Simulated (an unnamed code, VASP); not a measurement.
**Two plane-wave programs on CoH**

```
Co H
1.0
     0.00000    1.84296    1.84296
     1.84296    0.00000    1.84296
     1.84296    1.84296    0.00000
Co H
1 1
Direct
  0.00000 0.00000 0.00000
  0.50000 0.50000 0.50000
```

The cell comes from a database or a generator and needn't be the stable form of this composition.

Alike in both runs: task single point; functional PBE; k mesh 12 × 12 × 12; occupations fermi-dirac, width 0.05 eV; collinear spin, ferromagnetic start.

|  | VASP | unnamed code |
| --- | --- | --- |
| version | VASP 6.6.1 | unnamed code |
| potentials or method | VASP PAW PBE potentials, release 64 (Co, H) | unnamed-code PAW |
| plane-wave cutoff (eV) | 520 | 420 |
| valence electrons in the cell | 10 | 18 |

The unnamed code gave:

* gap on the k mesh at the Fermi level (eV): none
* pressure (GPa): 2.7
* net moment per atom (μB): 0.58
* size of the moment on the site where the two differ most (μB): 1.16

Problem. Estimate VASP's values.

Solution. gap on the k mesh at the Fermi level (eV): none; pressure (GPa): 2.4; net moment per atom (μB): 0.58; size of the moment on the site where the two differ most (μB): 1.20.

Site moments also hang on the region over which each program counts them. A gap of «none» marks a metal or a gap that the smearing closes. The two sets of potentials don't hold the same shells in valence.

Caveats: the pressure holds a Pulay correction of +0.3 GPa for the finite cutoff (unnamed code).

Cost of the runs:

|  | VASP | unnamed code |
| --- | --- | --- |
| wall time | not given | 1.4 s |
| run on | 1 core | 2 threads |
| processor | Intel Xeon Platinum 8259CL (Skylake/Cascade Lake) | Arm Neoverse V2 |
| launch command | `mpirun -np 1 vasp_std > vasp.out` | `dft run input.yaml --threads 2 --pin off --max-ram 5120MiB --backend cpu --events-out ev --progress --plain --runs-dir out` |

Each run was timed once on a shared host, so it is rough. A run may also have computed things that aren't shown. The unnamed code was a development build. These times show the scale of the cost.
